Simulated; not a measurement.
# GeAs: LAPW beside PAW

The same cell of GeAs is computed with full-potential LAPW, PAW with frozen cores and all-electron PAW on datasets made for the crystal, to set the results side by side.

Computed with an electronic-structure code (DFT PBE, scalar-relativistic, unless a step's input says otherwise).

**1. The system as given**

It takes space group I4mm (No. 107, tetragonal). Conventional cell: a = 3.715 Å, b = 3.715 Å, c = 5.832 Å, α = 90.00°, β = 90.00°, γ = 90.00°. Around Ge (site symmetry 4mm) lie 5 As at 2.41 to 2.67 Å. As (site symmetry 4mm) has 5 Ge at 2.41 to 2.67 Å as nearest neighbours.

Structure file:

```
CELL_PARAMETERS angstrom
-1.85750 1.85750 2.91600
1.85750 -1.85750 2.91600
1.85750 1.85750 -2.91600
ATOMIC_POSITIONS crystal
Ge 0.00000 0.00000 0.00000
As 0.41400 0.41400 0.00000
```

Structure: COD 1528444, as refined from experiment and not relaxed.

Atoms are numbered in the order of the input: Ge1, As2.

**2. Full-potential LAPW**

The input, input.yaml:

```yaml
crystal:
  lattice:
    - [-1.8575, 1.8575, 2.916]
    - [1.8575, -1.8575, 2.916]
    - [1.8575, 1.8575, -2.916]
  atoms:
    - { symbol: Ge, position: [0.0, 0.0, 0.0] }
    - { symbol: As, position: [0.414, 0.414, 0.0] }
kpoints:
  mp_grid: { grid: [14, 14, 14] }
  band_path:
    path:
      - [0.0, 0.0, 0.0]
      - [0.0, 0.0, 0.5]
      - [0.25, 0.25, 0.25]
      - [0.0, 0.5, 0.0]
      - [0.0, 0.0, 0.0]
      - [0.5, 0.5, -0.5]
      - [0.3514431238, 0.6485568762, -0.3514431238]
      - [-0.3514431238, 0.3514431238, 0.3514431238]
      - [0.0, 0.0, 0.0]
    npoints: 14
scf:
  occupations: { method: fermi_dirac, width: 0.05 }
hamiltonian:
  xc: pbe
  pseudopotentials: { kind: all_electron, lapw: { basis_error: 0.0005 } }
output:
  forces: true
  stress: true
  eigenvalues: true
  populations: true
  dos: { projected: true, de: 0.2, e_range: [-14, 8] }
```

The run is started by

```console
dft run input.yaml --threads 1 --pin off --max-ram 2048MiB --backend cpu --events-out ev --progress --plain --runs-dir out
```

**3. PAW with frozen cores**

input.yaml: that of step 2 with these lines changed.

```diff
@@ -26,3 +26,3 @@
   xc: pbe
-  pseudopotentials: { kind: all_electron, lapw: { basis_error: 0.0005 } }
+  pseudopotentials: { kind: paw }
 output:
@@ -31,3 +31,9 @@
   eigenvalues: true
+  efg: { contact_densities: true }
   populations: true
+  bader: true
   dos: { projected: true, de: 0.2, e_range: [-14, 8] }
+  write_density: true
+  write_potential: true
+  elf: true
+  volumetric_format: npy
```

**4. All-electron PAW on datasets made for the crystal**

input.yaml: that of step 3 with these lines changed.

```diff
@@ -21,3 +21,3 @@
       - [0.0, 0.0, 0.0]
-    npoints: 14
+    npoints: 8
 scf:
@@ -26,3 +26,3 @@
   xc: pbe
-  pseudopotentials: { kind: paw }
+  pseudopotentials: { kind: all_electron, datasets: crystal }
 output:
@@ -32,8 +32 @@
   efg: { contact_densities: true }
-  populations: true
-  bader: true
-  dos: { projected: true, de: 0.2, e_range: [-14, 8] }
-  write_density: true
-  write_potential: true
-  elf: true
-  volumetric_format: npy
```

(Steps that only read results are left out.)

Q: Predict the outcome of this session. Wanted: pressure; gap; largest force; Bader charges; highest ELF.

The runs gave:

| quantity | value |
| --- | --- |
| pressure | LAPW 3.61, PAW 3.59, crystal datasets 3.60 GPa |
| gap (LAPW) | none |
| largest force | LAPW 0.696, PAW 0.698, crystal datasets 0.697 eV/Å |
| Bader charges (PAW) | Ge1 +0.38, As2 -0.38 e |
| highest ELF (PAW) | 0.77, 1.05 Å from As |

What this shows: At this geometry the cell is under compression of 3.6 GPa, so it would expand if let go. The count of 45 electrons in bands leaves a band partly filled, so there is no gap. As 4p carries the largest share, 41 %, of the projected states within 0.3 eV of the Fermi level. The projection holds only the free atom's occupied shells (Ge 4s, Ge 4p, As 4s, As 4p in this range). The field gradient at As2, the largest by crystal datasets, is -6.34 by PAW and -6.33 by crystal datasets (10²¹ V/m²), within 5 %. PAW lies -0.01 GPa from LAPW in pressure. The forces differ by at most 2 meV/Å in a component, on a largest force of 0.696 eV/Å. The price, with the outputs that each input asks for: 2.6 min for LAPW against 52 s for PAW, about 3 to one.

Timing: 3 timed runs behind this (inputs of 2 atoms) needed 29 s to 2.6 min of wall time each, on one thread of Arm Neoverse V1. The hosts were shared, and the program was a development build.
